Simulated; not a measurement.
## TiAu: the effect of functional

Crystal: TiAu.

```
CELL_PARAMETERS angstrom
3.27555 0.00000 0.00000
0.00000 3.27555 0.00000
0.00000 0.00000 3.27555
ATOMIC_POSITIONS crystal
Au 0.00000 0.00000 0.00000
Ti 0.50000 0.50000 0.50000
```

Measurements of this composition are mostly on another form, of space group No. 51.

The cell isn't the ideal one: volume scaled by 1.02.

Alike in all runs:

```yaml
Program: an electronic-structure code
Task: single point
Potentials_or_basis: built-in PAW
k_mesh: 8 × 8 × 8
Occupations: fermi-dirac, width 0.05 eV
Spin: no spin polarisation
```

Task: One run gave: pressure -4.5 GPa. Which functional did it use?
A. PBEsol
B. r2SCAN
C. LDA

Result: B.

| functional | cutoff | pressure (GPa) |
| --- | --- | --- |
| LDA | 420 eV (not typed: the program's choice for these potentials) | -11.6 |
| PBEsol | 420 eV (not typed: the program's choice for these potentials) | -7.5 |
| r2SCAN | 500 eV (not typed: the program's choice for these potentials) | -4.5 |

Caveats: the PAW data sets come from PBE, with cores solved anew for the run's functional, which leaves a small shift of forces and pressure.

Wall time of the runs with 2 atoms in the input: LDA single point, 0.45 s; PBEsol single point, 0.52 s; r2SCAN single point, 0.93 s. They ran on 2 threads of AMD EPYC 9R45 (Zen 5). The times give a sense of scale, and aren't a controlled comparison. The hosts were shared, and the program was a development build.
